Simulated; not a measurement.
**WS$_{2}$: from supercell energies to defect levels (Ni on the W site)**

All numbers below come from DFT PBE+D3(BJ), scalar-relativistic, plane waves, PAW. Run with 420 eV cutoff, 2×2×2 k-mesh, Gaussian smearing of 0.01 eV, collinear spin.

Host crystal, relaxed:

```
CELL_PARAMETERS angstrom
3.15409 0.00000 0.00000
-1.57704 2.73152 0.00000
0.00000 0.00000 12.14483
ATOMIC_POSITIONS crystal
W 0.33333 0.66667 0.75000
W 0.66667 0.33333 0.25000
S 0.33333 0.66667 0.12034
S 0.66667 0.33333 0.62034
S 0.33333 0.66667 0.37966
S 0.66667 0.33333 0.87966
```

The Ni on the W site was set at (0.333, 0.667, 0.750) of the host cell, in a supercell of 42 sites (732 Å³), relaxed at fixed cell in each charge q. The host's Kohn–Sham gap is 0.88 eV and its static dielectric constant 11.7 (mean). For each charge: the supercell's free energy over the neutral one with q electrons exchanged at the valence band top, F(q) − F(0) + qE_v; the image-charge term; and the term that aligns the potential far from the defect with the host's.

Spin-orbit coupling is left out, which matters for the bands and energies of heavy elements.

```csv
q,F(q) − F(0) + qE_v (eV),image charge (eV),alignment (eV)
+1,0.429,0.146,-0.336
0,0.000,0.000,0.000
-1,-0.043,0.146,0.265
```

Question: Add the terms and find the levels between neighbouring charges, ε(q/q′) = [A(q′) − A(q)]/(q − q′), with and without the two corrections.

Answer: A(q): 0.239 eV for +1, 0.000 eV for 0, 0.368 eV for -1.
```
 level corrected (eV over E_v) uncorrected (eV)
(+1/0)                    -0.24             -0.43
(0/-1)                     0.37             -0.04
```

As a check, a point charge in a simple cubic cell of this volume has q²αe²/(2εL) = 0.194 q² eV (e² = 14.40 eV Å, α = 2.837, L = 9.01 Å); the shape of the real cell and the anisotropy of ε can change it somewhat. The term grows as q², so it pushes donor levels down and acceptor levels up.

Question: Which of these charges is lowest with the Fermi level at the valence band top, at mid-gap and at the conduction band bottom?

Answer: The line A(q) + qE_F that lies lowest gives the charge: 0 at E_F = 0.00 eV, -1 at E_F = 0.44 eV, -1 at E_F = 0.88 eV. (+1/0) falls outside this Kohn–Sham gap, so the change of charge isn't reached within it; the real gap is usually wider and may hold a localised level, while a level that comes from a carrier in the host's bands only marks the band edge and moves with it. In charge -1 the cell has partly filled levels, from a carrier spread over the host's bands, a defect level that the small cell broadens into a band, or a degenerate defect level that the symmetric start can't split, so the levels beside it are doubtful. In charge +1 the extra carrier may sit in the host's bands, sampled away from their edge; a term of -0.24 eV would put the level beside it at that edge (it also undoes corrections that don't apply to a spread carrier) and isn't included above. Charges beyond those computed could lie lower near the band edges.

Question: The neutral defect forms at 4.64 eV with atoms taken from and returned to the elements. What are the formation energies at those three Fermi levels, and what share of sites would hold the defect at 1200 K with E_F at mid-gap, if the host still stood at that temperature?

Answer: E_f = E_f(0) + A(q) + qE_F = 4.64, 4.57, 4.12 eV. In the dilute limit the share is exp(−E_f/k_BT) = exp(−4.566/0.1034) = 6.7×10⁻²⁰, leaving out degeneracy and vibrational entropy. Both elements stand at their elemental potentials, a limit that the host or competing compounds often put out of reach. The small cell and the narrow Kohn–Sham gap leave errors of tenths of an eV or more, which change the share by orders of magnitude.

Wall-clock times with 42 atoms in the input, where recorded: PBE+D3(BJ) single point, 20 s; PBE+D3(BJ) relaxation (3 runs), 3 to 3.6 min each. They ran on 4 threads of Arm Neoverse V1. Launch command: `dft run input.yaml --threads 4 --pin off --max-ram 6144MiB --backend cpu --events-out ev --progress --plain --runs-dir out`. This isn't a like-for-like benchmark. The machines were shared, and the program was a development build.
